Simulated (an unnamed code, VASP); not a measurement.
HfSi2: VASP beside the unnamed code

The input INCAR:

```
SYSTEM = HfSi2
  ALGO = Normal
  EDIFF = 1E-6
  ENCUT = 500
  GGA = PE
  ISIF = 2
  ISMEAR = -1
  LASPH = .True.
  LCHARG = .False.
  LMAXMIX = 4
  LREAL = .False.
  LWAVE = .False.
  NBANDS = 21
  NELM = 60
  PREC = Accurate
  SIGMA = 0.05
```

The input KPOINTS:

```
k-points
0
Gamma
  8 8 7
  0 0 0
```

File POSCAR:

```
HfSi2
1.0
    1.8360000000     -7.2850000000      0.0000000000
    1.8360000000      7.2850000000      0.0000000000
    0.0000000000      0.0000000000      3.6410000000
Hf Si
2 4
Direct
    0.1060000000      0.8940000000      0.2500000000
    0.8940000000      0.1060000000      0.7500000000
    0.7500000000      0.2500000000      0.2500000000
    0.2500000000      0.7500000000      0.7500000000
    0.4410000000      0.5590000000      0.2500000000
    0.5590000000      0.4410000000      0.7500000000
```

Contents of KPOINTS_OPT:

```
path GXSRAZGYX1A1TY,ZT
15
line-mode
reciprocal
 0.0000000000  0.0000000000  0.0000000000  G
 0.2658791134  0.2658791134  0.0000000000  X

 0.2658791134  0.2658791134  0.0000000000  X
 0.0000000000  0.5000000000  0.0000000000  S

 0.0000000000  0.5000000000  0.0000000000  S
 0.0000000000  0.5000000000  0.5000000000  R

 0.0000000000  0.5000000000  0.5000000000  R
 0.2658791134  0.2658791134  0.5000000000  A

 0.2658791134  0.2658791134  0.5000000000  A
 0.0000000000  0.0000000000  0.5000000000  Z

 0.0000000000  0.0000000000  0.5000000000  Z
 0.0000000000  0.0000000000  0.0000000000  G

 0.0000000000  0.0000000000  0.0000000000  G
-0.5000000000  0.5000000000  0.0000000000  Y

-0.5000000000  0.5000000000  0.0000000000  Y
-0.2658791134  0.7341208866  0.0000000000  X1

-0.2658791134  0.7341208866  0.0000000000  X1
-0.2658791134  0.7341208866  0.5000000000  A1

-0.2658791134  0.7341208866  0.5000000000  A1
-0.5000000000  0.5000000000  0.5000000000  T

-0.5000000000  0.5000000000  0.5000000000  T
-0.5000000000  0.5000000000  0.0000000000  Y

 0.0000000000  0.0000000000  0.5000000000  Z
-0.5000000000  0.5000000000  0.5000000000  T
```

Contents of input.yaml:

```yaml
crystal:
  lattice:
    - [1.836, -7.285, 0.0]
    - [1.836, 7.285, 0.0]
    - [0.0, 0.0, 3.641]
  atoms:
    - { symbol: Hf, position: [0.106, 0.894, 0.25] }
    - { symbol: Hf, position: [0.894, 0.106, 0.75] }
    - { symbol: Si, position: [0.75, 0.25, 0.25] }
    - { symbol: Si, position: [0.25, 0.75, 0.75] }
    - { symbol: Si, position: [0.441, 0.559, 0.25] }
    - { symbol: Si, position: [0.559, 0.441, 0.75] }
hamiltonian:
  xc: pbe
  pseudopotentials: { kind: paw }
kpoints:
  mp_grid: { grid: [8, 8, 7] }
scf:
  occupations: { method: fermi_dirac, width: 0.05 }
output:
  forces: true
  stress: true
  eigenvalues: true
```

Alike in both runs: functional PBE; k mesh 8 × 8 × 7; occupations fermi-dirac, width 0.05 eV; no spin polarisation.

|  | VASP | unnamed code |
| --- | --- | --- |
| version | VASP 6.6.1 | unnamed code |
| potentials or method | VASP PAW PBE potentials, release 64 (Hf, Si) | unnamed-code PAW |
| plane-wave cutoff (eV) | 500 | 420 |
| valence electrons in the cell | 24 | 68 |
| task | band structure | single point |

```tsv
	VASP	unnamed code	unnamed code less VASP
gap on the k mesh at the Fermi level (eV)	none	none	-
pressure (GPa)	1.3	1.2	-0.06
largest component of the traceless stress (GPa)	1.70	1.60	-0.102
rms of the force components (eV/Å)	0.235	0.224	-0.0112
```

Atom by atom the forces differ by 0.011 eV/Å (rms over components). A gap of «none» marks a metal or a gap that the smearing closes. The two sets of potentials don't hold the same shells in valence.

Caveats: spin-orbit coupling is left out, which moves the levels of the heavy elements (VASP).

How long it took:

- unnamed code: 13 s of wall time on 2 threads of an Intel Xeon at 2.7 GHz, started by `dft run input.yaml --threads 2 --pin off --max-ram 5120MiB --backend cpu --events-out ev --progress --plain --runs-dir out`.

Each time is that of a single run on a shared host, so it is rough. A time includes anything else that the run computed. The unnamed code was a development build. These times show the scale of the cost.
